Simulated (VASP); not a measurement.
Runs of VASP 6.6.1 on Te2Pd (Merenskyite). It takes space group P-3m1 (No. 164, trigonal). The conventional cell has a = 4.037 Å, b = 4.037 Å, c = 5.126 Å, α = 90.00°, β = 90.00°, γ = 120.00°. Te (site symmetry 3m) is surrounded by 3 Pd at 2.66 Å. Pd (site symmetry -3m) is surrounded by 6 Te at 2.66 Å. 

```tsv
task	level	potentials or basis	U	cell	cutoff (eV)	smearing	atoms held fixed (from 0)	LDAUTYPE	hund's J	other keys	gap on the mesh (eV)	pressure (GPa)	largest force (eV/Å)
relaxation of the atoms	RPBE+D3	VASP PAW PBE potentials, release 64 (Te, Pd)	-	atoms relaxed from: atoms moved at random, drawn with an rms of 0.02 Å	500	gaussian 0.1 eV	[0]	-	-	-	none	0.4	-
single point	SCAN+U	VASP PAW PBE potentials, release 64 (Te_GW, Pd_sv_GW)	Pd d U = 3 eV, J = 1.0 eV	as given	600	tetrahedron	-	2	1	-	none	(b)	0.61
density of states	PBEsol+D3(BJ)	VASP PAW PBE potentials, release 54 (Te, Pd)	-	volume scaled by 0.8	520	fermi-dirac 0.1 eV	-	-	-	-	none	36.6	3.88
optical spectrum	TPSS	VASP PAW PBE potentials, release 54 (Te, Pd)	-	as given	800	methfessel-paxton 2 0.1 eV	-	-	-	ISMEAR = 2; SIGMA = 0.1; ENCUT = 800; ADDGRID = yes	none	5.5	(a)
```

Alike in all rows: no spin polarisation; k mesh 8 × 8 × 5.

Problem. Fill in the values left out.

Solution. (a) 0.87; (b) 2.5.

Caveats: the PAW data sets were made with another functional, which shifts forces and pressure a little; the cell's inner coordinates are idealised or old, which leaves forces on the atoms (some runs); pairwise dispersion overbinds metals, which lowers pressure and volume (some runs); U without spin polarisation on a metal has little footing (some runs); the U is typed as a test and isn't derived for this compound (some runs); tetrahedron occupations give inexact forces and stress in metals (some runs); spectra need much finer meshes, so this one isn't converged (some runs).

A k mesh can miss the band edges, and the runs leave out spin-orbit coupling on Pd, Te.

A gap of «none» marks a metal or a gap under the smearing width.

The runs don't all hold the same shells in valence.

Runs at the PBE level aren't shown here.

Timing: 4 timed runs behind this (inputs of 3 atoms) took 16 s to 7.8 min of wall time each, on one MPI rank of Intel Xeon 6975P-C (Granite Rapids). Of these: SCAN+U single point, 2.7 min; RPBE+D3 relaxation, 5 min. Launch command of the longest: `mpirun -np 1 vasp_std > vasp.out`. The times give a sense of scale, and aren't a controlled comparison. The hosts were shared with other jobs, which can slow a run.
